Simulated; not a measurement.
## YbMn₂Sb₂

Method: PBE, scalar-relativistic; collinear spin; PAW, 420 eV, 8×8×4 k-mesh, Gaussian smearing of 0.05 eV. The datasets are the program's generated set soft_2.

```
CELL_PARAMETERS angstrom
4.44260 0.00000 0.00000
-2.22130 3.84740 0.00000
0.00000 0.00000 7.27949
ATOMIC_POSITIONS crystal
Yb 0.00000 0.00000 0.00000
Mn 0.33333 0.66667 0.61667
Mn 0.66667 0.33333 0.38333
Sb 0.33333 0.66667 0.25226
Sb 0.66667 0.33333 0.74774
```

The chain of runs began from a cell as deposited in COD, expanded in volume.

Magnetic state: antiferromagnetic, site spin moments Mn 3.76, -3.76 μB.

The run above is the reference. The same cell was run again with other input settings; several of them aren't fit for production, so the rows show the settings' effect and aren't properties of the material.

| keys changed | outcome | ΔE (meV/atom) | P (GPa) | gap on the mesh (eV) | cell moment (μB) | largest force component (eV/Å) | SCF iterations | rough core-seconds | new warnings |
| --- | --- | --- | --- | --- | --- | --- | --- | --- | --- |
| none (reference) | converged | 0.0 | 0.0 | metal | 0.00 | 0.001 | – | – | – |
| hamiltonian.dispersion: "d3bj"; hamiltonian.hubbard: {"sites": [{"species": "Yb", "l": "f", "u_eff": 8.0}], "double_counting": "amf"}; basis.ecutrho_ratio: 4 → 6 | converged | – | -3.1 | metal | 0.00 | 0.017 | 31 | 180 | filled band counts differ across k points |
| basis.ecutwfc: 420 → "800 eV" | converged | -2.5 | 0.0 | metal | 0.00 | 0.000 | 17 | 280 | – |
| scf.initial_density.chi_scale: 0.1 | converged | 0.0 | 0.0 | metal | 0.00 | 0.001 | 17 | 100 | – |
| basis.ecutrho_ratio: 4 → 12 | converged | 0.0 | 0.0 | metal | 0.00 | 0.001 | 17 | 140 | – |

ΔE is the energy with the smearing extrapolated to zero. It is left out where the change alters the Hamiltonian or the spin treatment. The varied runs start from atomic densities (corrected by the program's trained start where that serves), with the default search for lower states unless a row changes it, while the reference went on from a saved state, so a magnet may end in another state whatever the setting.

(1) What happens with these changes: hamiltonian.hubbard: {"sites": [{"species": "Yb", "l": "f", "u_eff": 2.0}], "double_counting": "fll"}; basis.xc_grid: 3?

Answer:

(1) outcome converged, P (GPa) 0.4, gap on the mesh (eV) metal, cell moment (μB) 0.00, largest force component (eV/Å) 0.066, SCF iterations 22, rough core-seconds 200, new warnings filled band counts differ across k points.

The pair part of a dispersion correction pulls inward (a three-body part mostly pushes out), and in metals and ionic crystals with large ions it often overbinds.

1 further run (cut off, refused for memory, with changed atoms or starts, or in doubt) is left out.

Of the reference: Without a U the 4f levels of Yb lie too near the Fermi level, so their share of the states there, and what hangs on it, is overstated. For elements this heavy, spin–orbit coupling would shift levels and gaps; it isn't included here. The run wasn't fully tested for a lower electronic state. Site moments are of spin, integrated over atomic spheres. The relaxed cell is 6 % smaller in volume than the cell of this structure in the Crystallography Open Database (26.35 Å³/atom, 1979).

Hardware for the timed runs behind this: 4 threads of Arm Neoverse V1. The hosts were shared with other jobs. The program was a development build.
